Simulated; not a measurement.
The system is BiO.

```
CELL_PARAMETERS angstrom
1.99990 1.15464 3.12233
-1.99990 1.15464 3.12233
0.00000 -2.30928 3.12233
ATOMIC_POSITIONS crystal
Bi 0.00727 0.00727 0.00727
O 0.26773 0.26773 0.26773
```

The cell comes from a database or a generator and needn't be the stable form of this composition.

```yaml
Program: an electronic-structure code
Task: relaxation of cell and atoms
Functional: LDA
Potentials_or_basis: built-in PAW
Cutoff: "420 eV (not typed: the program's choice for these potentials)"
k_mesh: 8 × 8 × 8
Occupations: fermi-dirac, width 0.05 eV
Spin: no spin polarisation
```

At the start: volume 21.63 Å³/atom.

**Question.** How do energy, volume and symmetry change on relaxing?

**Answer.** It ends after 8 steps and the volume is 20.33 Å³/atom (-6.0 %); space group R3m (No. 160, to 0.05 Å).

Step by step:
```
step  energy change (eV)  largest force (eV/Å)  volume (Å³)
   1              0.0000                0.0443        43.26
   2             -0.0204                0.0331        38.72
   3             -0.0473                0.0102        40.95
   4             -0.0481                0.0024        40.75
   5             -0.0481                0.0029        40.74
   6             -0.0432                0.0028        40.74
   7             -0.0435                0.0001        40.65
   8             -0.0433                0.0000        40.65
```

Final structure:
```
Bi O
1.0
     1.96331    1.13352    3.04460
    -1.96331    1.13352    3.04460
     0.00000   -2.26703    3.04460
Bi O
1 1
Direct
  0.00713 0.00713 0.00713
  0.26787 0.26787 0.26787
```

Caveat: the plane-wave basis is chosen anew once the cell has moved, so the energies of steps on either side of that aren't comparable; the pressure holds a Pulay correction of +0.4 GPa for the finite cutoff; an odd number of electrons without spin polarisation forces a metal; a magnetic or distorted state may lie lower; the PAW data sets come from PBE, with cores solved anew for the run's functional, which leaves a small shift of forces and pressure.

Run time: the LDA cell relaxation behind this (2 atoms in its input) took 16 s on 2 threads of Arm Neoverse V2, with a peak memory of 0.35 GiB. Launch command: `dft run input.yaml --threads 2 --pin off --max-ram 5632MiB --backend cpu --events-out ev --progress --plain --runs-dir out`. The host was shared with other jobs. The program was a development build.
